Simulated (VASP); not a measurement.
Crystal: Mg3Sb2.

```xyz
5
Lattice="4.5820 0.0000 0.0000 -2.2910 3.9681 0.0000 0.0000 0.0000 7.2440" Properties=species:S:1:pos:R:3 pbc="T T T"
Sb    2.2910    1.3227    5.5417
Sb    0.0000    2.6454    1.7023
Mg    0.0000    0.0000    0.0000
Mg    2.2910    1.3227    2.6803
Mg    0.0000    2.6454    4.5637
```

```yaml
Program: VASP 6.6.1
Task: relaxation of cell and atoms
Functional: PBEsol
Dispersion: D4
Potentials_or_basis: VASP PAW PBE potentials, release 64 (Sb, Mg)
Cutoff: 600 eV
k_mesh: 7 × 7 × 4
Occupations: fermi-dirac, width 0.05 eV
Spin: no spin polarisation
```

At the start: pressure -1.3 GPa; volume 26.34 Å³/atom.

Problem. Where does the relaxation end?

Solution. Over 7 steps the energy falls by 13.7 meV/atom and the volume is 25.26 Å³/atom (-4.1 %); space group P-3m1 (No. 164, to 0.05 Å).

The path:
```
step  energy change (eV)  largest force (eV/Å)  pressure (GPa)  volume (Å³)
   1              0.0000                0.4696           -1.34       131.71
   2             -0.0409                0.3997           -0.04       127.56
   3             -0.0454                0.3659            0.63       125.68
   4             -0.0621                0.1641            0.25       126.14
   5             -0.0665                0.0414           -0.06       126.53
   6             -0.0681                0.0132           -0.02       126.35
   7             -0.0683                0.0031            0.00       126.29
```

Final structure:
```xyz
5
Lattice="4.5252 0.0000 0.0000 -2.2626 3.9189 0.0000 0.0000 0.0000 7.1213" Properties=species:S:1:pos:R:3 pbc="T T T"
Sb    2.2626    1.3063    5.5352
Sb    0.0000    2.6126    1.5861
Mg    0.0000    0.0000    0.0000
Mg    2.2626    1.3063    2.6171
Mg    0.0000    2.6126    4.5042
```

Caveat: the PAW data sets were made with another functional, which shifts forces and pressure a little.

Cost: the PBEsol+D4 cell relaxation behind this (5 atoms in its input) needed 2.8 min on one MPI rank of Intel Xeon Platinum 8559C (Emerald Rapids). Command: `mpirun -np 1 vasp_std > vasp.out`. The host was shared, so the time is rough.
